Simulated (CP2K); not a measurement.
## CaMn2Bi2 under changes of volume

One of the cells (28.652 Å³/atom); the others are scaled copies at fixed shape and fractional positions:

```
Bi Mn Ca
1.0
     4.62638    0.00000    0.00000
    -2.31319    4.00656    0.00000
     0.00000    0.00000    7.72879
Bi Mn Ca
2 2 1
Direct
  0.33333 0.66667 0.75119
  0.66667 0.33333 0.24881
  0.33333 0.66667 0.37927
  0.66667 0.33333 0.62074
  0.00000 0.00000 0.00000
```

The cell is a database's computed one.

- Program: CP2K 2026.2
- Functional: PBEsol
- Potentials or basis: POTENTIAL_UZH Bi GTH-PBE-q5, Ca GTH-PBE-q10; GTH_POTENTIALS Mn GTH-PBE-q15; TZVP-MOLOPT-PBE-GTH, TZVP-MOLOPT-SR-GTH basis
- Density cutoff: 6803 eV
- k mesh: 7 × 7 × 4
- Occupations: fermi-dirac, width 0.05 eV
- Spin: collinear spin, ferromagnetic start
- Starting moments: [0.0, 0.0, 4.0, 4.0, 0.0] μB

```csv
volume (Å³/atom),energy over the lowest point (meV/atom),pressure (GPa),moment (μB per cell),largest force (eV/Å)
26.933,8.19,2.1,8.98,0.195
27.506,2.44,1.1,9.07,0.143
28.079,0.00,0.3,9.17,0.095
28.652,0.40,-0.5,9.27,0.050
29.225,?,?,?,?
29.798,8.80,-1.9,9.43,0.035
30.371,16.41,-2.4,9.50,0.075
```

Problem. What does the run at 29.225 Å³/atom give?

Solution. Energy over the lowest point 3.39 meV/atom; pressure -1.2 GPa; moment 9.36 μB per cell; largest force 0.020 eV/Å.

Worked out: A Birch-Murnaghan fit of order 3 (a polynomial in V^(-2/3)) to the other rows has its minimum at 28.28 Å³/atom with B0 = V·E''(V) = 39 GPa and B' = 3.9 at fixed shape and positions, which overstates the stiffness. It gives 3.41 meV/atom at 29.225 Å³/atom, against the run's 3.39, and -dE/dV = -1.2 GPa, against -1.2. A parabola through the other rows of the moment, of slope 0.143 μB per Å³/atom there, gives 9.35 μB, against the run's 9.36.

Energies are extrapolated to zero smearing.

Caveats: the potentials were made for another functional, which shifts forces and pressure; the basis of atomic orbitals isn't converged, which shifts pressures, moduli and gaps.

Timing: 7 timed runs behind this (PBEsol single point; inputs of 5 atoms) took 1.7 to 3.1 min of wall time each (median 2 min), on 3 MPI ranks of Arm Neoverse V1. Launch command: `OMP_NUM_THREADS=1 mpirun -n 3 cp2k.psmp -i camn2bi2_eos.inp -o camn2bi2_eos.out`. The hosts were shared with other jobs.
